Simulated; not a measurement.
A crystal relaxed with r2SCAN+rVV10 has space group P3_121 (No. 152) and a = 3.567 Å, c = 8.743 Å.

```tsv
atom	site	x	y	z
Xx	3b	0.2415	0.2415	0.5000
O	3a	0.5380	0.5380	0.0000
```

r2SCAN gives an indirect gap of 1.59 eV, from k = (0, 0.203, -0.396) to Γ; the least direct gap is 1.74 eV at Γ–A (0.20 of the way from Γ). With HSE06 the valence top lies at k = (0, 0.203, -0.396) and the conduction bottom at Γ, 2.43 eV higher; the smallest vertical gap, at Γ–A (0.20 of the way from Γ), is 2.62 eV. Meshes: r2SCAN 12×12×4, HSE06 6×6×2.

Q: Which element is Xx?
A. Hg
B. Zn
C. Cd
D. Mg

A: A. Xx is Hg: a 6-atom cell of HgO (P3_121) from a materials database. Hg is surrounded by 2 O at 2.04 Å; O is surrounded by 2 Hg at 2.04 Å.

The values are computed, spin-unpolarised, and not measurements.

Spin-orbit coupling is left out; in compounds of Pb, Bi, Tl or Hg it can lower a gap by up to about 1 eV, split its edges or invert the bands.

Where an edge lies off the special points, it is a point of the mesh or the k point where a search put PBE's edge or least direct gap, reused for the other functionals, whose own edges may lie a little apart.

Coordinates of k points refer to the reciprocal vectors of the primitive cell of the runs.

The meshes of the hybrids are coarse, so their gaps aren't converged to the digits shown.

Time and hardware: 7 timed runs behind this (inputs of 6 atoms) needed 8.1 s to 1.7 min of wall time each (median 61 s), on 4 threads of Arm Neoverse V1. Of these: PBE band structure, 12 s; r2SCAN single point, 19 s; HSE06 single point, 79 s; r2SCAN+rVV10 relaxation, 1.7 min. The times give a sense of scale, and aren't a controlled comparison. The hosts were shared, so the times are rough. The program was a development build.
